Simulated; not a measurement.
The calculation used an electronic-structure code, DFT PBE, scalar-relativistic, plane waves, PAW, and for the lanthanide a 4f-in-core norm-conserving potential. All cells share a 770 eV cutoff and Γ-centred k meshes spaced at most about 0.3 Å⁻¹ (about 0.25 or finer for metals, 2π included). No spin polarisation.

Each guess is relaxed in cell and atoms at zero pressure, on a coarse mesh first where it starts far from rest and then on a converged one. The steps can't lower the symmetry of the start, but it can rise. Energies are static (0 K, no zero-point motion).

Two unrelaxed guesses for ErBi:

A.

```
Er Bi
1.0
     0.00000    3.75803    3.75803
     3.75803    0.00000    3.75803
     3.75803    3.75803    0.00000
Er Bi
2 2
Cartesian
  0.0000 0.0000 0.0000
  1.8790 1.8790 1.8790
  5.6370 5.6370 5.6370
  3.7580 3.7580 3.7580
```

B.

```
Er Bi
1.0
     4.34856    0.00000    0.00000
    -2.17428    3.76596    0.00000
     0.00000    0.00000    5.96652
Er Bi
2 2
Direct
  0.00000 0.00000 0.00000
  0.00000 0.00000 0.50000
  0.33333 0.66667 0.25000
  0.66667 0.33333 0.75000
```

Question: Do they relax into the same structure? If not, which is lower?

Answer: No. B ends lower, by 0.66 eV/atom. A: Fd-3m at 26.5 Å³/atom → Fd-3m (NaTl (B32) type) at 29.5 Å³/atom; B: P6_3/mmc at 24.4 Å³/atom → P6_3/mmc (nickel arsenide type) at 31.8 Å³/atom. Counting all near atoms (those within 1.25 times the shortest distance at each site; a plus sign parts nearer from farther groups), the end of A has Er 8+6, Bi 8+6 and the end of B has Er 6+2, Bi 6. End of A. Conventional cell: a = 7.788 Å. Er has 4 Bi at 3.37 Å, 4 Er at 3.37 Å and 6 Bi at 3.89 Å; Bi has 4 Er at 3.37 Å, 4 Bi at 3.37 Å and 6 Er at 3.89 Å. End of B. Conventional cell: a = 4.431 Å, c = 7.470 Å. Er is surrounded by 6 Bi at 3.17 Å and 2 Er at 3.73 Å; around Bi lie 6 Er at 3.17 Å.

Ends held by symmetry can be saddle points. Neither end is the lowest form computed: that has the rock salt type, space group Fm-3m (No. 225), is reached from a Materials Project cell and lies 32 meV/atom below the better end. These runs have no spin–orbit coupling, which can matter for Bi. Some structure types and database cells were kept out of the candidates from the start, so a known form may be missing.

The lanthanide is trivalent by construction, without f bands, f moments or other valences.
